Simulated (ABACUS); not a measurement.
The system is CsBr.

```
Cs Br
1.0
     0.00000    3.66104    3.66104
     3.66104    0.00000    3.66104
     3.66104    3.66104    0.00000
Cs Br
1 1
Cartesian
  0.0000 0.0000 0.0000
  3.6610 3.6610 3.6610
```

The cell comes from a database or a generator and needn't be the stable form of this composition.

* Program: ABACUS 3.10.1
* Task: single point
* Functional: PBE
* Potentials or basis: PseudoDojo NC SR 0.4.1 PBE standard
* Cutoff: 1361 eV
* Density cutoff: 5442 eV
* Basis: DZP LCAO (the cutoffs set its grid)
* k mesh: 6 × 6 × 6
* Occupations: fermi-dirac, width 0.05 eV
* Spin: no spin polarisation

On this cell: pressure 0.4 GPa; largest force zero by symmetry; band gap on the k mesh 4.48 eV, direct.

The same run follows on a disturbed copy (atoms moved at random, drawn with an rms of 0.05 Å):

```
CELL_PARAMETERS angstrom
0.00000 3.66104 3.66104
3.66104 0.00000 3.66104
3.66104 3.66104 0.00000
ATOMIC_POSITIONS crystal
Cs 0.99649 0.00146 0.00411
Br 0.50050 0.49809 0.49898
```

Task: What does the disturbed cell give?

Result: The energy moves by +0.2 meV/atom; pressure 0.4 GPa; largest force 0.031 eV/Å; band gap on the k mesh 4.48 eV, direct.

Forces in eV/Å, atoms in the order of the input:
```
Cs  -0.031 -0.004  0.002
Br   0.031  0.004 -0.002
```

Caveats: the atomic orbitals were generated for these runs and aren't a published set; spin-orbit coupling is left out, which moves the levels of the heavy elements; the basis of atomic orbitals isn't converged, which shifts pressures, moduli and gaps.

Timing: of two timed runs behind this (PBE single point; inputs of 2 atoms), the shorter needed 5.4 s of wall time and the longer 6.9 s, on 4 MPI ranks of Intel Xeon at 2.6 GHz (Ice Lake). Launch command: `OMP_NUM_THREADS=1 mpirun -np 4 abacus > log`. The hosts were shared with other jobs.
